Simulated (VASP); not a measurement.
# Fe (Im-3m) in VASP: notebook

The runs below take Fe through relaxation of cell and atoms, vibrations by finite differences, with PBE.

All numbers are computed with VASP 6.6.1; they aren't measurements. Logs are shortened: lines on timing, memory, paths and dates and some standing lists are left out, and cuts for length are marked.

## Step 1: Starting point

The structure is cubic, space group Im-3m (No. 229). Conventional cell: a = 2.886 Å, b = 2.886 Å, c = 2.886 Å, α = 90.00°, β = 90.00°, γ = 90.00°. Fe (site symmetry m-3m) has 8 Fe at 2.50 Å as nearest neighbours.

## Step 2: Relaxation of cell and atoms, PBE

File INCAR:

```
SYSTEM = Fe
  ALGO = Normal
  EDIFF = 1E-7
  EDIFFG = -0.002
  ENCUT = 520
  GGA = PE
  IBRION = 2
  ISIF = 3
  ISMEAR = 0
  LASPH = .True.
  LCHARG = .False.
  LREAL = .False.
  LWAVE = .False.
  NELM = 60
  NSW = 80
  PREC = Accurate
  SIGMA = 0.1
```

File KPOINTS:

```
k-points
0
Gamma
  20 20 20
  0 0 0
```

File POSCAR:

```
Fe
1.0
   -1.4430000000      1.4430000000      1.4430000000
    1.4430000000     -1.4430000000      1.4430000000
    1.4430000000      1.4430000000     -1.4430000000
Fe
1
Direct
    0.0000000000      0.0000000000      0.0000000000
```

Potentials or basis: VASP PAW PBE potentials, release 64 (Fe).

Started as:

```bash
cat potpaw_PBE.64/Fe/POTCAR > POTCAR
mpirun -np 1 vasp_std > vasp.out
```

OUTCAR:

```text
SYSTEM = Fe
   EDIFF = 1E-7
   EDIFFG = -0.002
   ENCUT = 520
   GGA = PE
   IBRION = 2
   ISIF = 3
   ISMEAR = 0
   LASPH = .True.
   LREAL = .False.
   NELM = 60
   NSW = 80
   PREC = Accurate

 ion  position               nearest neighbor table
   1  0.000  0.000  0.000-

  LATTYP: Found a body centered cubic cell.
 ALAT       =     2.8860000000

  Lattice vectors:

 A1 = (  -1.4430000000,   1.4430000000,   1.4430000000)
 A2 = (   1.4430000000,  -1.4430000000,   1.4430000000)
 A3 = (   1.4430000000,   1.4430000000,  -1.4430000000)

Analysis of symmetry for initial positions (statically):
=====================================================================
 Subroutine PRICEL returns:
 Original cell was already a primitive cell.

 Routine SETGRP: Setting up the symmetry group for a
 body centered cubic supercell.

 Subroutine GETGRP returns: Found 48 space group operations
 (whereof 48 operations were pure point group operations)
 out of a pool of 48 trial point group operations.

The static configuration has the point symmetry O_h .

Analysis of symmetry for dynamics (positions and initial velocities):
=====================================================================
 Subroutine PRICEL returns:
 Original cell was already a primitive cell.

 Routine SETGRP: Setting up the symmetry group for a
 body centered cubic supercell.

 Subroutine GETGRP returns: Found 48 space group operations
 (whereof 48 operations were pure point group operations)
 out of a pool of 48 trial point group operations.

The dynamic configuration has the point symmetry O_h .

 Subroutine INISYM returns: Found 48 space group operations
 (whereof 48 operations are pure point group operations),
 and found     1 'primitive' translations

----------------------------------------------------------------------------------------

                                     Primitive cell

  volume of cell :      12.0187

  direct lattice vectors                    reciprocal lattice vectors
    -1.443000000  1.443000000  1.443000000     0.000000000  0.346500347  0.346500347
     1.443000000 -1.443000000  1.443000000     0.346500347  0.000000000  0.346500347
     1.443000000  1.443000000 -1.443000000     0.346500347  0.346500347  0.000000000

  length of vectors
     2.499349315  2.499349315  2.499349315     0.490025489  0.490025489  0.490025489

  position of ions in fractional coordinates (direct lattice)
     0.000000000  0.000000000  0.000000000

  ion indices of the primitive-cell ions
   primitive index   ion index
                 1           1

----------------------------------------------------------------------------------------

 KPOINTS: k-points

Automatic generation of k-mesh.
 Grid dimensions read from file:
 generate k-points for:   20   20   20

 Generating k-lattice:

  Cartesian coordinates                     Fractional coordinates (reciprocal lattice)
     0.000000000  0.017325017  0.017325017     0.050000000  0.000000000  0.000000000
     0.017325017  0.000000000  0.017325017     0.000000000  0.050000000  0.000000000
     0.017325017  0.017325017  0.000000000     0.000000000  0.000000000  0.050000000

  Length of vectors
     0.024501274  0.024501274  0.024501274

  Shift w.r.t. Gamma in fractional coordinates (k-lattice)
     0.000000000  0.000000000  0.000000000

 Subroutine IBZKPT returns following result:
 ===========================================

 Found    256 irreducible k-points:

 Following reciprocal coordinates:
            Coordinates               Weight
  0.000000  0.000000  0.000000      1.000000
  0.050000  0.000000  0.000000     12.000000
  0.100000  0.000000  0.000000     12.000000
  0.150000  0.000000  0.000000     12.000000
  0.200000  0.000000  0.000000     12.000000
  0.250000  0.000000  0.000000     12.000000
[... 16 lines left out ...]
  0.200000  0.100000  0.000000     48.000000
  0.250000  0.100000  0.000000     48.000000
 [... further k-points ...]
   k-points           NKPTS =    256   k-points in BZ     NKDIM =    256   number of bands    NBANDS=      8
   number of dos      NEDOS =    301   number of ions     NIONS =      1
   total plane-waves  NPLWV =   8000
   dimension x,y,z NGX =    20 NGY =   20 NGZ =   20
   dimension x,y,z NGXF=    40 NGYF=   40 NGZF=   40
   ions per type =               1
   NGX,Y,Z   is equivalent  to a cutoff of  13.30, 13.30, 13.30 a.u.
   NGXF,Y,Z  is equivalent  to a cutoff of  26.61, 26.61, 26.61 a.u.
 SYSTEM =  Fe
   PREC   = accura    normal or accurate (medium, high low for compatibility)
   ISTART =      0    job   : 0-new  1-cont  2-samecut
   ICHARG =      2    charge: 1-file 2-atom 10-const
   ISPIN  =      1    spin polarized calculation?
   LNONCOLLINEAR =      F non collinear calculations
   LSORBIT =      F    spin-orbit coupling
   LASPH  =      T    aspherical Exc in radial PAW
   ENCUT  =  520.0 eV  38.22 Ry    6.18 a.u.   4.65  4.65  4.65*2*pi/ulx,y,z
   NELM   =     60;   NELMIN=  2; NELMDL= -5     # of ELM steps
   EDIFF  = 0.1E-06   stopping-criterion for ELM
   LREAL  =      F    real-space projection
   EDIFFG = -.2E-02   stopping-criterion for IOM
   NSW    =     80    number of steps for IOM
   IBRION =      2    ionic relax: 0-MD 1-quasi-New 2-CG
   NFREE  =      1    steps in history (QN), initial steepest desc. (CG)
   ISIF   =      3    stress and relaxation
   ISYM   =      2    0-nonsym 1-usesym 2-fastsym
   POTIM  = 0.5000    time-step for ionic-motion
   TEBEG  =    0.0;   TEEND  =   0.0 temperature during run
   PSTRESS=    0.0 pullay stress
   NELECT =       8.0000    total number of electrons
   NUPDOWN=      -1.0000    fix difference up-down
   EMIN   =  10.00;   EMAX   =-10.00  energy-range for DOS
   EFERMI =   0.00;   METHOD = LEGACY
   ISMEAR =     0;   SIGMA  =   0.10  broadening in eV -4-tet -1-fermi 0-gaus
   EFERMI_NEDOS =   21; number of points for ismear=-14 and -15
   IALGO  =     38    algorithm
   IMIX   =      4    mixing-type and parameters
     AMIX     =   0.40;   BMIX     =  1.00
     AMIX_MAG =   1.60;   BMIX_MAG =  1.00
  volume/ion in A,a.u.               =      12.02        81.11
  Fermi-wavevector in a.u.,A,eV,Ry     =   1.429394  2.701162 27.798962  2.043166
  Thomas-Fermi vector in A             =   2.549352
   LORBIT       =      0    0 simple, 1 ext, 2 COOP (PROOUT), +10 PAW based schemes
   GGA     = PE    functional components
   LHFCALC =     F    Hartree Fock is set to
   AEXX    =    0.0000 exact exchange contribution
   IVDW    =     0    specifies the selected vdW correction
   LEPSILON=     F    determine dielectric tensor
   LRPA    =     F    only Hartree local field effects (RPA)
 conjugate gradient relaxation of ions
 non-spin polarized calculation
 Gauss-broadening in eV      SIGMA  =   0.10
  energy-cutoff  :      520.00
  volume of cell :       12.02
 maximum number of plane-waves:       336
   NGX =  9   NGY =  9   NGZ =  9

--------------------------------------- Ionic step        1  -------------------------------------------

 number of electron       7.9999995 magnetization

 Free energy of the ion-electron system (eV)
  ---------------------------------------------------
  ext. energy  EPLUGINS =         0.00000000
  ---------------------------------------------------
  free energy    TOTEN  =        -7.62422767 eV

  energy without entropy =       -7.60335960  energy(sigma->0) =       -7.61379363

------------------------ aborting loop because EDIFF is reached ----------------------------------------

  FORCE on cell =-STRESS in cart. coord.  units (eV):
  Direction    XX          YY          ZZ          XY          YZ          ZX
  --------------------------------------------------------------------------------------
  -------------------------------------------------------------------------------------
  Total       -2.0019248     -2.0019248     -2.0019248      0.0000000      0.0000000     -0.0000000
  in kB     -266.8697589   -266.8697589   -266.8697589      0.0000000      0.0000000     -0.0000000
  external PRESSURE =    -266.8697589 kB  Pullay stress =       0.0000000 kB
[... 195 lines left out ...]
  energy  without entropy=       -7.7544624159  energy(sigma->0) =       -7.76291853

--------------------------------------- Ionic step        7  -------------------------------------------

 number of electron       7.9999995 magnetization

 Free energy of the ion-electron system (eV)
  ---------------------------------------------------
  ext. energy  EPLUGINS =         0.00000000
  ---------------------------------------------------
  free energy    TOTEN  =        -7.77141360 eV

  energy without entropy =       -7.75455518  energy(sigma->0) =       -7.76298439

 E-fermi :   6.7504     XC(G=0): -13.6292

 val. band max:        6.7492842200   @ k =   0.4000   0.1500   0.0500
 cond. band min:       6.7546519623   @ k =  -0.4500  -0.4500   0.3500
 fundamental gap:      0.0053677423
 Fermi energy:         6.7503841911

 k-point     1 :       0.0000    0.0000    0.0000
  band No.  band energies     occupation
      1      -2.1492      2.00000
      2       4.9585      2.00000
      3       4.9585      2.00000
      4       4.9585      2.00000
      5       6.7033      1.49406
      6       6.7034      1.49404
      7      32.4341      0.00000
      8      32.4341      0.00000
[... 243 lines left out ...]
 k-point    24 :       0.2500    0.1000    0.0000
  band No.  band energies     occupation
      1       1.2743      2.00000
      2       4.0905      2.00000
      3       4.5528      2.00000
      4       6.3964      2.00000
      5       6.9187      0.01726
      6       7.2671      0.00000
      7      21.5516      0.00000
      8      25.9498      0.00000

 [... further k-points ...]

------------------------ aborting loop because EDIFF is reached ----------------------------------------

  FORCE on cell =-STRESS in cart. coord.  units (eV):
  Direction    XX          YY          ZZ          XY          YZ          ZX
  --------------------------------------------------------------------------------------
  -------------------------------------------------------------------------------------
  Total        0.0018018      0.0018018      0.0018018     -0.0000000     -0.0000000      0.0000000
  in kB        0.2757371      0.2757371      0.2757371     -0.0000000     -0.0000000      0.0000000
  external PRESSURE =       0.2757371 kB  Pullay stress =       0.0000000 kB
[... 16 lines left out ...]
  FREE ENERGIE OF THE ION-ELECTRON SYSTEM (eV)
  ---------------------------------------------------
  free  energy   TOTEN  =        -7.7714136010 eV

  energy  without entropy=       -7.7545551803  energy(sigma->0) =       -7.76298439

 reached required accuracy - stopping structural energy minimisation
```

Wall time 84 s (1 thread of Intel Xeon Platinum 8259CL at 2.50GHz (Skylake/Cascade Lake), shared host); peak memory 0.15 GiB.

Results:

```yaml
Free_energy: -7.7714 eV
Relaxed_volume: 10.47 Å³/atom
Relaxed_cell: a = 2.387 Å, b = 2.387 Å, c = 2.387 Å, α = 109.47°, β = 109.47°, γ = 109.47°
Space_group_after_relaxing_to_0.05_Å: Im-3m (No. 229)
Energy_gained_by_relaxing: 147.2 meV/atom
Ionic_steps: 7
Pressure_after_relaxing: 0.0 GPa
Band_gap_on_the_k_mesh: none (metal or under the smearing width)
```

The path:
```csv
step,energy change (eV),largest force (eV/Å),pressure (GPa),volume (Å³)
1,0.0000,0.0000,-26.69,12.02
2,0.1351,0.0000,65.79,8.86
3,-0.1469,0.0000,-1.41,10.53
4,-0.1472,0.0000,-0.32,10.48
5,-0.1472,0.0000,0.43,10.45
6,-0.1471,0.0000,-0.54,10.49
7,-0.1472,0.0000,0.03,10.47
```

Final structure:
```
CELL_PARAMETERS angstrom
-1.37813 1.37813 1.37813
1.37813 -1.37813 1.37813
1.37813 1.37813 -1.37813
ATOMIC_POSITIONS crystal
Fe 0.00000 0.00000 0.00000
```

Caveat: the volume moved by -13 % from the deposited cell, more than functionals usually miss; the run has no spin polarisation.

(Continued in part 2 of 2.)
